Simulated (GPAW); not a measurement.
The system is SnS2 (Berndtite-2T).

```
Sn S
1.0
     3.63900    0.00000    0.00000
    -1.81950    3.15147    0.00000
     0.00000    0.00000    5.86800
Sn S
1 2
Cartesian
  0.0000 0.0000 0.0000
  1.8195 1.0505 4.4010
  0.0000 2.1010 1.4670
```

```yaml
Program: GPAW 26.7.0
Task: relaxation of cell and atoms
Functional: RPBE
Dispersion: D3
Potentials_or_basis: the program's PAW data sets (release 1.2.1) made for this functional
Cutoff: 600 eV
Basis: pw
k_mesh: 6 × 6 × 3
Occupations: fermi-dirac, width 0.05 eV
Spin: no spin polarisation
```

At the start: pressure 3.4 GPa; volume 22.43 Å³/atom.

Problem. Where does the relaxation end?

Solution. Over 7 steps the energy falls by 10.1 meV/atom and the volume is 23.42 Å³/atom (+4.4 %); space group P-3m1 (No. 164, to 0.05 Å).

The path:
| step | energy change (eV) | largest force (eV/Å) | pressure (GPa) | volume (Å³) |
| --- | --- | --- | --- | --- |
| 1 | 0.0000 | 0.2903 | 3.37 | 67.30 |
| 2 | -0.0107 | 0.1743 | 2.58 | 67.75 |
| 3 | -0.0253 | 0.1240 | 0.47 | 69.16 |
| 4 | -0.0263 | 0.1357 | 0.27 | 69.37 |
| 5 | -0.0291 | 0.1139 | -0.16 | 70.04 |
| 6 | -0.0300 | 0.0599 | -0.14 | 70.27 |
| 7 | -0.0303 | 0.0169 | 0.00 | 70.27 |

Final structure:
```
CELL_PARAMETERS angstrom
3.70242 0.00000 0.00000
-1.85121 3.20639 0.00000
0.00000 0.00000 5.91962
ATOMIC_POSITIONS crystal
Sn 0.00000 0.00000 0.00000
S 0.66667 0.33333 0.75077
S 0.33333 0.66667 0.24923
```

Caveat: the real-space grid changes only in steps as the cell moves.

Run time: the RPBE+D3 cell relaxation behind this (3 atoms in its input) took 1.7 min of wall time on one thread of AMD EPYC 7B13 (Zen 3). The host was shared, so the time is rough.
